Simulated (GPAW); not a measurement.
Runs of GPAW 26.7.0 on TaN. Symmetry: Fm-3m, No. 225, cubic system. Conventional cell: a = 4.423 Å, b = 4.423 Å, c = 4.423 Å, α = 90.00°, β = 90.00°, γ = 90.00°. Ta (site symmetry m-3m) has 6 N at 2.21 Å as nearest neighbours. Around N (site symmetry m-3m) lie 6 Ta at 2.21 Å. The cell comes from a database or a generator and needn't be the stable form of this composition.

```csv
task,level,potentials or basis,spin,cell,k mesh,smearing,eigensolver,optimizer,fmax,max steps,target pressure,gap on the mesh (eV),pressure (GPa)
relaxation of cell and atoms,BLYP+D3(BJ),"PAW data sets generated in the run's folder for this functional, pw",off,relaxed to 10 GPa,10 × 10 × 10,fermi-dirac 0.05 eV,davidson,FIRE,0.02 eV/Å,100,10 GPa,none,9.9
band structure,PBEint,"PAW data sets generated in the run's folder for this functional, pw","SOC, no magnetisation",as given,8 × 8 × 8,fermi-dirac 0.05 eV,-,-,-,-,-,-,-8.1
single point,LDA,"the program's PAW data sets (release 1.2.1) made for this functional, pw",off,as given,10 × 10 × 10,gaussian 0.05 eV,-,-,-,-,-,none,(a)
single point,RPBE,"the program's PAW data sets (release 1.2.1) made for this functional, pw",off,as given,10 × 10 × 10,gaussian 0.02 eV,-,-,-,-,-,none,4.0
single point,RPBE,"the program's PAW data sets (release 1.2.1) made for this functional, pw",off,the cell as VASP's run set it,10 × 10 × 10,gaussian 0.02 eV,-,-,-,-,-,none,4.0
relaxation of cell and atoms,BLYP+D4,"PAW data sets generated in the run's folder for this functional, pw",off,relaxed,10 × 10 × 10,fermi-dirac 0.05 eV,davidson,BFGS,0.02 eV/Å,60,-,none,0.0
```

Alike in all rows: cutoff (eV) 800.

**Question.** Estimate the missing entries.

**Answer.** (a) -19.0.

Caveats: the real-space grid changes only in steps as the cell moves (some runs); pairwise dispersion overbinds metals, which lowers pressure and volume (some runs); spin-orbit coupling was added after a scalar SCF, so levels and gaps hold it while energy, forces, pressure and moments don't (some runs); this program's spin-orbit splittings come out too wide for heavy elements (some runs); so large a pressure means that the cell lies far from this level's equilibrium, or that cutoff or potentials fall short (some runs).

A k mesh can miss the band edges, and rows without SOC leave out spin-orbit coupling on Ta.

A gap of «none» marks a metal or a gap under the smearing width.

Runs at the PBE level aren't shown here.

Wall-clock times with 2 atoms in the input: RPBE single point (2 runs), 24 s each; LDA single point, 24 s; PBEint band structure, 39 s; BLYP+D4 cell relaxation, 2.3 min; BLYP+D3(BJ) cell relaxation, 5 min. They ran on one thread of Arm Neoverse V1 or Intel Xeon Platinum 8259CL (Skylake/Cascade Lake). The times give a sense of scale, and aren't a controlled comparison. The hosts were shared with other jobs.
